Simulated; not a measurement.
**K₂NaScF₆: settings compared**

input.yaml:

```yaml
crystal:
  lattice:
    - [0.0, 4.260331, 4.260331]
    - [4.260331, 0.0, 4.260331]
    - [4.260331, 4.260331, 0.0]
  atoms:
    - { symbol: K, position: [0.25, 0.25, 0.25] }
    - { symbol: K, position: [0.75, 0.75, 0.75] }
    - { symbol: Sc, position: [0.0, 0.0, 0.0] }
    - { symbol: F, position: [0.7658, 0.2342, 0.2342] }
    - { symbol: F, position: [0.2342, 0.7658, 0.2342] }
    - { symbol: F, position: [0.2342, 0.7658, 0.7658] }
    - { symbol: F, position: [0.7658, 0.2342, 0.7658] }
    - { symbol: F, position: [0.2342, 0.2342, 0.7658] }
    - { symbol: F, position: [0.7658, 0.7658, 0.2342] }
    - { symbol: Na, position: [0.5, 0.5, 0.5] }
  symmetry: { tolerance: 0.0003 }
kpoints:
  mp_grid: { grid: [4, 4, 4], shift: [0, 0, 0] }
magnetization:
  spin_polarized: false
scf:
  occupations: { method: fermi_dirac }
hamiltonian:
  pseudopotentials: { kind: paw }
  xc: pbe
basis:
  ecutwfc: 420
output:
  forces: true
  stress: true
  eigenvalues: true
```

Run with:

```bash
dft run input.yaml --threads 1 --pin off --max-ram 2560MiB --backend cpu --events-out ev --progress --plain --runs-dir out
```

Origin of the cell: a database entry, scaled a little.

The smearing width isn't typed, so it takes its default of 0.1 eV.

Output of this run (shortened):

```
Pseudopotentials: kind: paw
Pseudopotential: K, paw, valence charge 9, recommended cutoff 420 eV (normal), K.paw
Pseudopotential: Sc, paw, valence charge 11, recommended cutoff 420 eV (normal), Sc.paw
Pseudopotential: F, paw, valence charge 7, recommended cutoff 420 eV (normal), F.paw
Pseudopotential: Na, paw, valence charge 9, recommended cutoff 420 eV (normal), Na.paw
Functional definition: PBE
  exchange = pbe_x(kappa = kappa, mu = beta*pi^2/3)
  correlation = pbe_c(beta = beta)
Crystal: 10 atoms, lattice volume = 154.654 Å³
Basis set: ecut = 420 eV, 2975 PW (Γ), exchange–correlation on 90×90×90 points (8 copies of the dense FFT grid, shifted against one another)
Bands: 50, of which v1, the nominal top of the filled ones, is band 40 counted from 1 (39 counted from 0)
Symmetry: 48 space group operations
[… 10 lines left out …]
Initial density: superposition of atomic densities (neutral atoms: chi_scale 0, normalization atom), corrected by the library's trained network
Functional: x = pbe(κ = 0.804, μ = 0.219515), c = pbe(β = 0.066725)
SCF iter   1: F=—  HF=-11564.385877 eV  Δρ=4.78e-4  dr2=1.98e-4
SCF iter   2: F=—  HF=-11564.385798 eV  Δρ=2.25e-4  dr2=4.26e-5
SCF iter   3: F=—  HF=-11564.386078 eV  Δρ=8.22e-5  dr2=1.16e-5
SCF iter   4: F=—  HF=-11564.386083 eV  Δρ=4.83e-5  dr2=3.20e-6
SCF iter   5: F=—  HF=-11564.386082 eV  Δρ=1.36e-5  dr2=1.13e-7
SCF iter   6: F=-11564.386083 eV  HF=-11564.386083 eV  Δρ=2.77e-6  dr2=6.29e-9
SCF 1 converged in 6 iterations: F = -11564.386083 eV  dr2 = 6.29e-9
SCF converged after 6 iterations
Free energy (F): -11564.386083 eV
Harris-Foulkes:  -11564.386083 eV  (|F-HF|=2.58e-8)
Internal energy: -11564.386083 eV  (E = F + TS)
E sigma→0 (E₀):  -11564.386083 eV
Fermi energy:    5.082607 eV
--- Per-component energies (eV) ---
  E_band       = -810.147232
  E_kinetic    = 2137.215794
  E_local      = -7038.650412  (includes V_loc(G=0)·N_el)
  E_nonlocal   = 658.153520
  E_hartree    = 2585.217050
  E_xc         = -898.611778
  E_vxc        = -1130.558594  (∫ρ·V_xc dr)
  E_paw        = -3983.667284  (= ΣΔE_a)
  E_vpaw       = -606.754315  (= ΣTr[D̂ρ^β])
  E_aug_tail   = 0.012255  (compensation charges beyond the density's cutoff)
  E_ewald      = -5024.055228
  E_smearing   = -0.000000  (= −TS)
  Σ components = -11564.386083   (vs F -11564.386083, Δ=0.00e0)
--- Forces (eV/Å), atoms counted from 1 ---
  atom   1  K     -0.000000    -0.000000    -0.000000
  atom   2  K      0.000000    -0.000000     0.000000
  atom   3  Sc     0.000000    -0.000000    -0.000000
  atom   4  F      0.435882    -0.000000     0.000000
  atom   5  F      0.000000     0.435882     0.000000
  atom   6  F     -0.435882    -0.000000     0.000000
  atom   7  F     -0.000000    -0.435882    -0.000000
  atom   8  F     -0.000000     0.000000     0.435882
  atom   9  F      0.000000     0.000000    -0.435882
  atom  10  Na     0.000000    -0.000000     0.000000
  max |Σ_I F_I| component: 1.67e-16 eV/Å
--- Stress (GPa, compression-positive) ---
        2.389678       0.000000       0.000000
       -0.000000       2.389678      -0.000000
       -0.000000      -0.000000       2.389678
  P = ⅓ Tr σ = 2.3897 GPa (23.897 kbar)
```

The same input was run again with these changes:

1. `total_charge` default → 1; `kpoints.mp_grid.shift` [0, 0, 0] → [0.5, 0.5, 0.5]
2. `basis.ecutrho_ratio` default → 8; `scf.convergence.dr2_threshold` default → 1.0e-09
3. `hamiltonian.xc` pbe → pbesol; `scf.lower_state_search` default → standard; `scf.occupations.width` default → 0.15
4. `total_charge` default → 6; `scf.max_iter` default → 75

| run | end | SCF iterations | P (GPa) | max force component (eV/Å) | moment (μB) | ΔE(σ→0) (meV/atom) |
| --- | --- | --- | --- | --- | --- | --- |
| base | converged | 6 | 2.39 | 0.436 | – | 0 |
| 1 | converged | 7 | – | 0.401 | – | – |
| 2 | converged | 7 | 2.39 | 0.436 | – | 0.00 |
| 3 | converged | 6 | -0.24 | 0.233 | – | – |
| 4 | converged | 11 | – | 1.295 | – | – |

Energies are compared only where functional, datasets, charge and starting cell are the same.

Not properties of the system: run 4 (a charge that the system can't hold).

Run 1: charged cell with a uniform background, whose pressure depends on convention; no moments, though an odd count or open d shells may carry them; the k mesh is coarse if the cell is a metal; the k mesh keeps only part of the crystal's symmetry.
Run 4: charged cell with a uniform background, whose pressure depends on convention; no spin, though holes on the anions or broken bonds may carry moments; the k mesh is coarse if the cell is a metal.

The base run took 2.8 s of wall time on 1 CPU thread(s) of a shared host, from the program's own first density.
